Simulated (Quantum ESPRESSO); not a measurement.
**CeSb under changes of volume**

One of the cells (32.753 Å³/atom); the others are scaled copies at fixed shape and fractional positions:

```
Ce Sb
1.0
     0.00000    3.19950    3.19950
     3.19950    0.00000    3.19950
     3.19950    3.19950    0.00000
Ce Sb
1 1
Cartesian
  0.0000 0.0000 0.0000
  3.1995 3.1995 3.1995
```

```yaml
Program: Quantum ESPRESSO 7.5
Functional: rev-vdW-DF2
Potentials_or_basis: SSSP 1.3 efficiency PBE
Cutoff: 748 eV
Density_cutoff: 5987 eV
k_mesh: 5 × 5 × 5
Occupations: fermi-dirac, width 0.05 eV
Spin: collinear spin, ferromagnetic start
Starting_moments: "[1.0, 0.0] μB"
```

```tsv
volume (Å³/atom)	energy over the lowest point (meV/atom)	pressure (GPa)	moment (μB per cell)
30.787	8.98	2.3	0.88
31.443	2.11	1.1	0.89
32.098	0.00	0.0	0.90
32.753	2.16	-1.0	0.90
33.408	26.96	-2.3	0.90
34.063	?	?	?
34.718	54.50	-3.9	0.90
```

Q: What does the run at 34.063 Å³/atom give?

A: Energy over the lowest point 39.10 meV/atom; pressure -3.2 GPa; moment 0.90 μB per cell.

The energies don't lie on one smooth curve, so no fit is given. The run at 33.408 Å³/atom lies farthest off, from a change of basis, grid or state.

Energies are extrapolated to zero smearing.

Caveats: the potentials were made for another functional, which shifts forces and pressure; the magnetic or orbital state may not be the lowest; without U or exact exchange the f levels are misplaced, which can close gaps and shift moments and volumes.

Time and hardware: 7 timed runs behind this (rev-vdW-DF2 single point; inputs of 2 atoms) took 3.1 to 5.1 min of wall time each (median 3.3 min), on one thread of Arm Neoverse V2. Launch command: `OMP_NUM_THREADS=1 pw.x -in pw.in > pw.out`. The hosts were shared with other jobs.
